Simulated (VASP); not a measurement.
Write the native input for VASP 6.6.1 that does the following.

```yaml
Task: single point
Functional: PBE
Potentials_or_basis: VASP PAW PBE potentials, release 64 (As, Ga_d)
Cutoff: 520 eV
k_mesh: 8 × 8 × 4
Occupations: gaussian, width 0.028 eV
Spin: no spin polarisation
Further_INCAR_settings: ALGO = Normal; EDIFF = 1e-07; NBANDS = 26
```

The structure of GaAs lies in POSCAR:

```
GaAs
1.0
    3.9935904432      0.0000000000      0.0000000000
   -1.9967952216      3.4585507761      0.0000000000
    0.0000000000      0.0000000000      6.5861091900
As Ga
2 2
Direct
    0.6666666667      0.3333333333      0.8740159000
    0.3333333333      0.6666666667      0.3740159000
    0.6666666667      0.3333333333      0.4999841000
    0.3333333333      0.6666666667      0.9999841000
```

Measurements of this composition are mostly on another form, of space group No. 216.

One way to write it, as run:

INCAR

```
ALGO     = Normal         # electronic algorithm
EDIFF    = 1E-7           # SCF threshold, eV
ENCUT    = 520            # plane-wave cutoff, eV
GGA      = PE             # functional
ISIF     = 2              # what is computed and relaxed
ISMEAR   = 0              # smearing method
LASPH    = T              # aspherical terms in the spheres
LCHARG   = F              # write CHGCAR
LREAL    = F              # projectors in reciprocal space
LWAVE    = F              # write WAVECAR
NBANDS   = 26             # bands
NELM     = 80             # most SCF steps
PREC     = Accurate       # precision mode
SIGMA    = 0.028000000000000004 # smearing width, eV
```

KPOINTS

```
k-points
0
Gamma
  8 8 4
```

Potentials or basis: VASP PAW PBE potentials, release 64 (As, Ga_d).

Launch:

```console
$ cat potpaw_PBE.64/As/POTCAR potpaw_PBE.64/Ga_d/POTCAR > POTCAR
$ mpirun -np 1 vasp_std > vasp.out
```

It gave:

The pressure is 2.9 GPa and the largest force is 0.015 eV/Å. The band gap on the k mesh is 0.47 eV, direct.

Wall time 65 s on 1 thread of Intel(R) Xeon(R) Platinum 8488C (Sapphire Rapids) (shared host), peak memory 0.23 GiB.
